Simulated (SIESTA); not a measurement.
The system is SiO2.

```
CELL_PARAMETERS angstrom
4.91656 0.00000 0.00000
-2.45828 4.25786 0.00000
0.00000 0.00000 5.43163
ATOMIC_POSITIONS crystal
Si 0.46880 0.00000 0.66667
Si 0.53120 0.53120 0.00000
Si 0.00000 0.46880 0.33333
O 0.73144 0.14454 0.45218
O 0.85546 0.58690 0.11885
O 0.41310 0.26856 0.78551
O 0.26856 0.41310 0.21449
O 0.58690 0.85546 0.88115
O 0.14454 0.73144 0.54782
```

The cell comes from a database or a generator and needn't be the stable form of this composition.

Base run:

```yaml
Program: SIESTA 5.4.2
Functional: PBE
Potentials_or_basis: PseudoDojo 0.4 standard (PBE files)
Basis: DZ (energy shift 0.003 Ry)
Grid_cutoff: 800 Ry
Energy_shift: 0.003 Ry
k_mesh: 6 × 6 × 5
Occupations: fermi-dirac, width 0.05 eV
Spin: no spin polarisation
```

Its results: band gap on the k mesh 5.53 eV, indirect (least direct gap 5.87 eV); pressure 23.1 GPa; largest force 1.153 eV/Å.

Q: The run is repeated on the same cell with these changes: basis from DZ (energy shift 0.003 Ry) to SZ (energy shift 0.003 Ry). What comes out?

A: Band gap on the k mesh 5.59 eV, indirect (least direct gap 5.94 eV); pressure 31.0 GPa; largest force 1.430 eV/Å.

Caveats: the basis has no polarisation orbitals; an odd mesh through Γ misses points on the zone boundary, where band edges often lie; the basis of atomic orbitals isn't converged, which shifts pressures, moduli and gaps; forces of over 1 eV/Å show positions far from the minimum, so gaps and moduli don't describe the material at rest; the pressure on the cell as given is tens of GPa (some runs).

Cost: of two timed runs behind this (PBE single point; inputs of 9 atoms), the shorter took 37 s of wall time and the longer 50 s, on one thread of Intel Xeon Platinum 8375C (Ice Lake). Launch command: `siesta < SiO2.fdf > SiO2.out 2>&1`. The hosts were shared with other jobs, which can slow a run.
